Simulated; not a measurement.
AlGaN2: moving Ga off its site

AlGaN2, P-4m2, a = 3.141 Å, c = 4.424 Å (as given, not relaxed at this level: -0.4 GPa, forces to 0.09 eV/Å). The structure is a Materials Project entry; whether it is the stable form wasn't checked. The program: r2SCAN, PAW, 500 eV, Γ-centred 8×8×6 mesh on 4 atoms, Gaussian smearing 0.05 eV; no spin polarisation.

```
CELL_PARAMETERS angstrom
3.14088 0.00000 0.00000
0.00000 3.14088 0.00000
0.00000 0.00000 4.42384
ATOMIC_POSITIONS crystal
Al 0.50000 0.50000 0.50000
Ga 0.00000 0.00000 0.00000
N 0.50000 0.00000 0.73826
N 0.00000 0.50000 0.26174
```

Atom 2 (Ga) moves by x along the unit vector (0.000, 1.000, 0.000), with its periodic images; all else is held. y is the free energy of the cell over the start, F the force along the path summed over the moved atoms. Symmetry makes y even in x.

```
  x (Å) y (meV) F (eV/Å)
-0.3000        ?         ?
-0.1500    153.1      2.07
 0.0000      0.0      0.00
 0.0375      9.4     -0.50
 0.0750     37.8     -1.01
 0.1125     85.5     -1.53
 0.1875    241.3     -2.64
 0.2250    351.2     -3.23
 0.2625    483.9     -3.86
```

Problem. Fit y = c2 x² + c4 x⁴ to the energies of the other rows, give the force constant, and predict energy and force of the missing row.

Solution. Least squares on the rows shown. y = 6698.1 x² + 4712.4 x⁴. The force constant is 2 c2 = 13.4 eV/Å² (for all images moving together, not for a lone atom). The force −dy/dx at the missing row is 4.53 eV/Å (computed 4.52). At x = -0.3000 the fit asked for gives 641.0 meV. The run gave 640.9 meV, so the fit is 0.1 meV too high, a small miss on the scale of the series.

Timing: 9 of the runs behind this (r2SCAN single point; inputs of 4 atoms) needed 4.9 to 55 s of wall time each (median 42 s), on one thread of Intel Xeon 6975P-C (Granite Rapids) or Intel Xeon at 2.5 GHz (Skylake/Cascade Lake). Launch command: `dft run input.yaml --threads 1 --pin off --max-ram 2560MiB --backend cpu --events-out ev --progress --plain --runs-dir out`. The hosts were shared, so the times are rough. The program was a development build.
